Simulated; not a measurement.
# Ba₃MgNb₂O₉: field gradients at two levels of theory

Cell: a structure deposited in the COD, its atoms then relaxed with PBE in this cell.

Space group P-3m1 (No. 164); a = 5.7740, c = 7.0868 Å, γ = 120.00°.

| site | Wyckoff | site symmetry | x | y | z |
| --- | --- | --- | --- | --- | --- |
| Ba1 | 2d | 3m. | 0.3333 | 0.6667 | 0.6669 |
| Ba3 | 1a | -3m. | 0.0000 | 0.0000 | 0.0000 |
| Mg | 1b | -3m. | 0.0000 | 0.0000 | 0.5000 |
| Nb | 2d | 3m. | 0.3333 | 0.6667 | 0.1791 |
| O7 | 6i | .m. | 0.1712 | 0.8288 | 0.3262 |
| O13 | 3e | .2/m. | 0.5000 | 0.0000 | 0.0000 |

One atom of each set is listed.

First run. Method: Kohn–Sham DFT, PBE, plane waves and PAW, scalar-relativistic, 420 eV cutoff, Γ-centred 4×4×3 k-points, Fermi–Dirac smearing 0.02 eV.

```
site  V_zz (10²¹ V/m²)     η
 Ba1              0.25  0.00
 Ba3             -0.14  0.00
  Mg             -0.11  0.00
  Nb              0.95  0.00
  O7             -0.54  0.66
 O13              1.63  0.02
```

Second run. The same atoms and settings, except that spin–orbit coupling is included (fully relativistic PAW files).

Q: What does the second run give?

A: 

```
site   V_zz     η  change of V_zz
 Ba1   0.25  0.00            0.00
 Ba3  -0.14  0.00            0.00
  Mg  -0.11  0.00            0.00
  Nb   0.95  0.00            0.00
  O7  -0.54  0.67            0.00
 O13   1.63  0.02            0.00
```

No V_zz moves by more than 0.01.

The database positions were far from equilibrium, so the relaxed structure may not be the compound's real one.

Run times: of two timed runs behind this (inputs of 15 atoms), the shorter took 64 s of wall time and the longer 2.5 min, on one thread of Arm Neoverse V1. Launch command: `dft run input.yaml --threads 1 --pin off --max-ram 2560MiB --backend cpu --events-out ev --progress --plain --runs-dir out`. The hosts were shared with other jobs. The program was a development build.
